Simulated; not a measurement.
Computed with DFT PBEsol, scalar-relativistic, plane waves, PAW. Settings: cutoff 420 eV, Γ-centred meshes no coarser than 0.19 Å⁻¹ for metals and 0.3 Å⁻¹ for insulators (2π included), Gaussian smearing.

Temperature and zero-point effects are left out. Larger cells and other orderings weren't all tried, so the list isn't exhaustive. The k mesh leaves about 4 meV/atom of noise in metals. No run is spin-polarised.

18 distinct structures were compared, and only named types are asked about.

(1) Which is lower for Be, the beta-tungsten (A15) or the omega structure, and by how much?

(2) Which is lower for Be, the samarium (9R) or the simple hexagonal structure, and by how much?

(3) Which is lower for Be, the dhcp or the fcc structure, and by how much?

Results:

(1) The beta-tungsten (A15) structure, by 84 meV/atom. It takes 8.0 Å³/atom against 8.0.

(2) The samarium (9R) structure, by 505 meV/atom. It takes 7.8 Å³/atom against 9.6.

(3) The dhcp structure, by 48 meV/atom. It takes 7.8 Å³/atom against 7.8.

Time and hardware: 31 of the runs behind this (PBEsol cell relaxation) took 2.6 s to 2.2 min of wall time each (median 15 s), on 1 to 4 threads of Intel Xeon Platinum 8259CL (Skylake/Cascade Lake), where recorded. Some hosts were shared, so the times are rough. The program was a development build.
